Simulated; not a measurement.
Electric field gradients in NbAs2

Computed with an electronic-structure code, DFT PBEsol, scalar-relativistic, plane waves, PAW. Plane waves to 420 eV; Γ-centred k mesh 12×12×6; Fermi-Dirac smearing of 0.15 eV. No spin polarisation.

Relaxed structure:
```yaml
crystal:
  lattice:
    - [4.66722, -1.67993, 0.00235]
    - [4.66722, 1.67993, 0.00235]
    - [-3.81380, 0.00000, 6.77559]
  atoms:
    - { symbol: Nb, position: [0.15688, 0.15688, 0.19568] }
    - { symbol: Nb, position: [0.84312, 0.84312, 0.80432] }
    - { symbol: As, position: [0.40506, 0.40506, 0.10816] }
    - { symbol: As, position: [0.59494, 0.59494, 0.89184] }
    - { symbol: As, position: [0.85867, 0.85867, 0.47163] }
    - { symbol: As, position: [0.14133, 0.14133, 0.52837] }
```

In a metal these results depend on the k mesh and the smearing. A semilocal functional can close a gap that the real compound has. Spin–orbit coupling is left out, which matters for gradients at heavy nuclei.

**Question.** Give V_zz (10²¹ V/m²) and the asymmetry η at each distinct site.

**Answer.**
| atom | V_zz | η |
| --- | --- | --- |
| Nb (atom 1) | -5.68 | 0.21 |
| As (atom 3) | -6.42 | 0.27 |
| As (atom 5) | -16.39 | 0.65 |

Cost: 1 run of about 0.52 core-minutes, on Intel Xeon 6975P-C (Granite Rapids) (shared hosts).